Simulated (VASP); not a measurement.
Write the native input for VASP 6.6.1 that does the following.

* Task: relaxation of cell and atoms
* Functional: revPBE
* Potentials or basis: VASP PAW PBE potentials, release 64 (Zr_sv, S)
* Cutoff: 600 eV
* k mesh: 9 × 9 × 9
* Occupations: fermi-dirac, width 0.05 eV
* Spin: no spin polarisation
* Further INCAR settings: ALGO = Fast; EDIFF = 1e-07; IBRION = 2; EDIFFG = -0.01; NSW = 40; ISIF = 3

The structure of ZrS lies in POSCAR:

```
ZrS
1.0
    0.0000000000      2.6250000000      2.6250000000
    2.6250000000      0.0000000000      2.6250000000
    2.6250000000      2.6250000000      0.0000000000
Zr S
1 1
Direct
    0.0000000000      0.0000000000      0.0000000000
    0.5000000000      0.5000000000      0.5000000000
```

These files were run (other wordings do the same):

INCAR

```
PREC = Accurate
ENCUT = 600
EDIFF = 1E-7
ISMEAR = -1
SIGMA = 0.05
LREAL = F
LASPH = T
NELM = 60
ALGO = Fast
ISIF = 3
LWAVE = F
LCHARG = F
GGA = RE
IBRION = 2
NSW = 40
EDIFFG = -0.01
```

KPOINTS

```
regular mesh
0
Gamma
  9 9 9
```

Potentials or basis: VASP PAW PBE potentials, release 64 (Zr_sv, S).

Launch:

```bash
$ cat potpaw_PBE.64/Zr_sv/POTCAR potpaw_PBE.64/S/POTCAR > POTCAR
$ mpirun -np 1 vasp_std > vasp.out
```

Results of the run:

The relaxed volume is 18.11 Å³/atom and the relaxed cell is a = 3.714 Å, b = 3.714 Å, c = 3.714 Å, α = 60.00°, β = 60.00°, γ = 60.00°. The space group after relaxing (to 0.05 Å) is Fm-3m (No. 225) and the energy gained by relaxing is 0.0 meV/atom. The ionic steps are 3 and the pressure after relaxing is 0.0 GPa.

Caveat: the PAW data sets were made with another functional, which shifts forces and pressure a little.

Run time: 50 s on 1 thread of Intel(R) Xeon(R) 6975P-C (Granite Rapids), on a shared host, peak memory 0.18 GiB.
